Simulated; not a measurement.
**Rb2S (Fm-3m): comparison of functionals at one structure from a Python script**

The task is a comparison of functionals at one structure, for Rb2S (Fm-3m).

Computed with the Python package of the program. The levels of theory stand in the script.

## 1. The system

It takes space group Fm-3m (No. 225, cubic). The conventional cell has a = 7.650 Å, b = 7.650 Å, c = 7.650 Å, α = 90.00°, β = 90.00°, γ = 90.00°. Rb (site symmetry -43m) is surrounded by 4 S at 3.31 Å. Around S (site symmetry m-3m) lie 8 Rb at 3.31 Å.

No structure file is read: the coordinates are typed or built in the script.

## 2. The script

xc.py reads:

```python
"""Functional comparison for Rb2S (totals differ with the potentials too)."""

from dataclasses import dataclass

import dft as az
from tabulate import tabulate


@dataclass
class Options:
    smearing: str = "fixed"
    scf_tol: float = 1e-09
    n_empty: int = 4


opts = Options()

system = (
    az.Lattice.fcc(7.65)
    .space_group(225)
    .atom("Rb", [0.25, 0.75, 0.75])
    .atom("S", [0.0, 0.0, 0.0])
    .primitive()
)

calc = (
    system.calculation()
    .pseudopotentials("paw")
    .basis(35 * az.Ry)
    .kpoints(2)
    .occupations(opts.smearing)
    .scf(tolerance=opts.scf_tol, extra_bands=opts.n_empty)
    .forces()
    .stress()
)

rows = []
for value in ["blyp", "pbe", "rpbe"]:
    summary = calc.functional(value).run(threads=1).report
    rows.append((value, summary["free_energy_ev"] / len(summary["lattice"]["sites"]), summary["n_iterations"], sum(summary["stress_gpa"][i][i] for i in range(3)) / 3, max(abs(f) for row in summary["forces_ev_ang"] for f in row), summary["n_kpoints"]))

print(tabulate(rows, headers=["functional", "F/atom (eV)", "iterations", "P (GPa)", "max force (eV/A)", "k-points"], floatfmt=".4f", tablefmt="grid"))
```

## 3. What the engine is handed

The engine receives this input (first run):

```yaml
crystal:
  lattice:
    bravais: fcc
    a: 7.65
  space_group: 225
  atoms:
    - { symbol: Rb, position: [0.25, 0.75, 0.75] }
    - { symbol: S, position: [0.0, 0.0, 0.0] }
  reduce_to_primitive: true
basis:
  ecutwfc: 476.19925930478996
kpoints:
  mp_grid:
    grid: [2, 2, 2]
hamiltonian:
  xc: blyp
  pseudopotentials:
    kind: paw
scf:
  n_extra_bands: 4
  convergence:
    dr2_threshold: 1.0e-09
  occupations:
    method: fixed
output:
  forces: true
  stress: true
```

## 4. The run

Launch:

```
> python xc.py
```

The program printed:

```text
DeckWarning: output.stress: scf.convergence.dr2_threshold = 1e-9 eV is looser than the 3e-10 eV advised for a printed stress (1e-10 eV for each atom of the cell: 3). What an SCF threshold leaves in a stress goes as its square root, and in the free energy as the threshold itself, and one threshold admits the most on a small cell: of the crystals measured, under no hybrid functional and no lock of the moments, on runs that ended without the residual-converged pass, on stresses that held no estimate of that error, the worst erred by over 100 MPa in a component at 1e-7 eV an atom and by under 5 at 1e-10. Set scf.convergence.dr2_threshold to 3e-10 eV or tighter. The threshold is an SCF's pass [...]
+--------------+---------------+--------------+-----------+--------------------+------------+
| functional   |   F/atom (eV) |   iterations |   P (GPa) |   max force (eV/A) |   k-points |
+==============+===============+==============+===========+====================+============+
| blyp         |    -2489.6985 |            7 |    2.5063 |             0.0000 |          3 |
+--------------+---------------+--------------+-----------+--------------------+------------+
| pbe          |    -2479.9005 |            7 |    1.4521 |             0.0000 |          3 |
+--------------+---------------+--------------+-----------+--------------------+------------+
| rpbe         |    -2485.5287 |            7 |    2.6656 |             0.0000 |          3 |
+--------------+---------------+--------------+-----------+--------------------+------------+
```

(Warnings from the package without file and line, shortened.)

It took 3.9 s on 1 thread of Intel Xeon Platinum 8259CL at 2.50GHz (Skylake/Cascade Lake), shared host; peak memory 0.4 GiB.

## 5. What changed from run to run

The engine's inputs for the other runs:

Run 2, against run 1:

```diff
@@ -16 +16 @@
-  xc: blyp
+  xc: pbe
```

Run 3, against run 1:

```diff
@@ -16 +16 @@
-  xc: blyp
+  xc: rpbe
```

Lines on the test bed's own set-up are left out of the output.

## 6. The runs side by side

One row for each of the 3 runs:

| run | functional | energy (eV/atom) | pressure (GPa) | gap on the mesh (eV) | SCF cycles | CPU time (s) |
| --- | --- | --- | --- | --- | --- | --- |
| 1 | blyp | -2489.6985 | 2.51 | 2.05 | 7 | 0.96 |
| 2 | pbe | -2479.9005 | 1.45 | 2.08 | 7 | 0.93 |
| 3 | rpbe | -2485.5287 | 2.67 | 2.35 | 7 | 0.88 |

Totals hang on method, basis and potentials, so only like runs compare.

## 7. Results

| quantity | value |
| --- | --- |
| runs compared | 3 |
| pressure at this cell | 1.5 (pbe) to 2.7 GPa (rpbe) |
| gap on the mesh | 2.05 (blyp) to 2.35 eV (rpbe) |

In words: From lowest to highest: PBE (1.5 GPa), BLYP (2.5 GPa) and RPBE (2.7 GPa). At a fixed cell a lower pressure usually means a smaller equilibrium volume, so PBE prefers the smallest cell and RPBE the largest. Gaps by band count in the reports: BLYP 2.05 eV, PBE 2.08 eV and RPBE 2.35 eV. Reading the output:
- Energy and stress may still move on a finer k-point mesh.
- Forces vanish by symmetry here and test nothing.
- Pressure is positive in compression.
- Total energies of different functionals can't be compared; pressures, moments and gaps at this one structure can.
